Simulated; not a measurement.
Runs of the program on SnSeS. Symmetry: P3m1, No. 156, trigonal system. The conventional cell has a = 3.760 Å, b = 3.760 Å, c = 6.364 Å, α = 90.00°, β = 90.00°, γ = 120.00°. Around Sn (site symmetry 3m) lie 3 S at 2.61 Å and 3 Se at 2.69 Å. Se (site symmetry 3m) has 3 Sn at 2.69 Å as nearest neighbours. S (site symmetry 3m) has 3 Sn at 2.61 Å as nearest neighbours. The cell comes from a database or a generator and needn't be the stable form of this composition.

```csv
task,level,cutoff (eV),points for each segment of the path,gap on the mesh (eV),pressure (GPa),V0 of scaled cells (Å³/atom),B0 (GPa),largest force (eV/Å)
equation of state,r2SCAN,500,-,-,-,(d),70,-
band structure,LDA,420,14,0.85,-2.3,-,-,0.08
band structure,PBEsol,420,14,(a),-0.7,-,-,(c)
equation of state,PBEsol,420,-,-,-,(b),68,-
equation of state,LDA,420,-,-,-,25.10,73,-
```

Alike in all rows: potentials or basis built-in PAW; no spin polarisation; cell as given; k mesh 8 × 8 × 4; smearing fermi-dirac 0.05 eV.

Fill in the values left out.

(a) 0.93; (b) 25.70; (c) 0.05; (d) 25.95.

Caveats: the cell was scaled at fixed shape and fractional positions, which overstates the stiffness of a crystal with free parameters, most of all of layers and chains (some runs); spin-orbit coupling is left out, which moves the levels of the heavy elements (some runs); the PAW data sets come from PBE, with cores solved anew for the run's functional, which leaves a small shift of forces and pressure (some runs); this functional lacks dispersion, which binds the layers, so the pressure and a relaxed spacing across them are unreliable (some runs); the PAW data sets were made with another functional, which shifts forces and pressure a little (some runs).

A k mesh can miss the band edges, and the runs leave out spin-orbit coupling on Se, Sn.

Wall times with 3 atoms in the input: PBEsol band structure, 11 s; LDA band structure, 15 s; LDA equation of state, 26 s; PBEsol equation of state, 30 s; r2SCAN equation of state, 52 s. They ran on one thread of Intel Xeon at 2.3 GHz. Each time covers all that its run computed. The hosts were shared, and the program was a development build.
